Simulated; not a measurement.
**Debugging a calculation of NiO₂**

The input below was meant for crystalline NiO₂, with PBEsol, plane waves and PAW.

```yaml
crystal:
  lattice:
    - [2.4377, -1.40705, 0.0]
    - [2.4377, 1.40705, 0.0]
    - [-1.60732, 0.0, 4.52531]
  atoms:
    - { symbol: Ni, position: [0.0, 0.0, 0.0] }
    - { symbol: O, position: [0.738, 0.738, 0.231] }
    - { symbol: O, position: [0.262, 0.262, 0.769] }
basis:
  ecutwfc: 420
kpoints:
  mp_grid: { grid: [12, 12, 6] }
hamiltonian:
  xc: pbesol
scf:
  occupations: { method: gaussian, width: 0.02 }
  max_iter: 2
  convergence: { accept_max_iter: true }
  initial_density: { chi_scale: 0, normalization: atom }
output:
  forces: true
  stress: true
  eigenvalues: true
```

Command:

```bash
dft run input.yaml --threads 1 --pin off --max-ram 2560MiB --backend cpu --events-out ev --progress --plain --runs-dir out
```

The program printed (HF is the Harris–Foulkes energy, dr2 the density residual in eV):

```text
Warning: output.stress: scf.convergence.accept_max_iter lets an SCF close with its threshold on dr2 unmet. What such a close leaves in the stress no threshold then bounds, and a free energy that looks settled does not show it. To mend it, remove scf.convergence.accept_max_iter
Pseudopotential: Ni, paw, valence charge 18, recommended cutoff 420 eV (normal)
Pseudopotential: O, paw, valence charge 6, recommended cutoff 420 eV (normal)
Crystal: 3 atoms, lattice volume = 31.043 Å³
Basis set: ecut = 420 eV, 613 PW (Γ), exchange–correlation on 40×40×72 points (8 copies of the dense FFT grid, shifted against one another)
Bands: 19, of which v1, the nominal top of the filled ones, is band 15 counted from 1 (14 counted from 0)
Symmetry: 4 space group operations
Space group: C2/m (ITA 12), of the structure as read, at distance tolerance 3.1e-5 Å
k-points: 242 of 864
PAW frozen core: Ni, regenerated for the run's functional, and the local potential with it (the file was generated under x = pbe(κ = 0.804, μ = 0.2195), c = pbe(β = 0.0667))
PAW frozen core: O, regenerated for the run's functional, and the local potential with it (the file was generated under x = pbe(κ = 0.804, μ = 0.2195), c = pbe(β = 0.0667))
Initial density: superposition of atomic densities
SCF iter   1: HF=-6924.725969 eV  Δρ=2.13e-1  dr2=9.90e0
SCF iter   2: F=-6856.962583 eV  HF=-6935.398063 eV  Δρ=5.63e-1  dr2=7.71e1
stopped at the declared iteration budget: scf.max_iter = 2 spent with dr2 = 7.7e1 eV against the standard gate 1.0e-7 eV (scf.convergence.accept_max_iter; the run is reported unconverged — every observable carries the unconverged density's error)
SCF 1 stopped at its iteration budget after 2 iterations (unconverged): F = -6856.962583 eV  dr2 = 7.71e1
SCF stopped at the declared iteration budget after 2 iterations (unconverged)
Free energy (F): -6856.962583 eV
E sigma→0 (E₀):  -6856.962384 eV
Entropy (-TS):   -0.000398 eV (-0.133 meV/atom)
Fermi energy:    7.645412 eV
--- Forces (eV/Å), atoms counted from 1 ---
  atom   1  Ni     0.00000000     0.00000000     0.00000000
  atom   2  O      0.18957825    -0.00000000     3.14237337
  atom   3  O     -0.18957825     0.00000000    -3.14237337
--- Stress (GPa, compression-positive) ---
      183.970734      -0.000000       1.960973
       -0.000000     186.131435      -0.000000
        1.962482      -0.000000      80.428620
  P = ⅓ Tr σ = 150.1769 GPa (1501.769 kbar)
```

Task: Which fault does the input hold?
A. An atom left out of the cell, with fixed occupations
B. Starting moments far too small
C. Fixed occupations on a metal
D. A Hubbard U on a shell that the atom lacks
E. An unconverged density accepted at the iteration limit

Result: E. The numbers come from a density that isn't self-consistent. The cure is a higher limit and no acceptance.

The change to the input (which also takes the starting density of the reference run):

```diff
 scf:
-  max_iter: 2
-  convergence: { accept_max_iter: true }
-  initial_density: { chi_scale: 0, normalization: atom }
```

Result of the mended run: a pressure of -17.37 GPa, a largest force of 2.117 eV/Å, a gap on the mesh of 0.68 eV.

The mended run took 11 s on 1 thread of Oxide Virtual Turin-like Processor (Zen 5), with other jobs on the host, peak memory 0.45 GiB.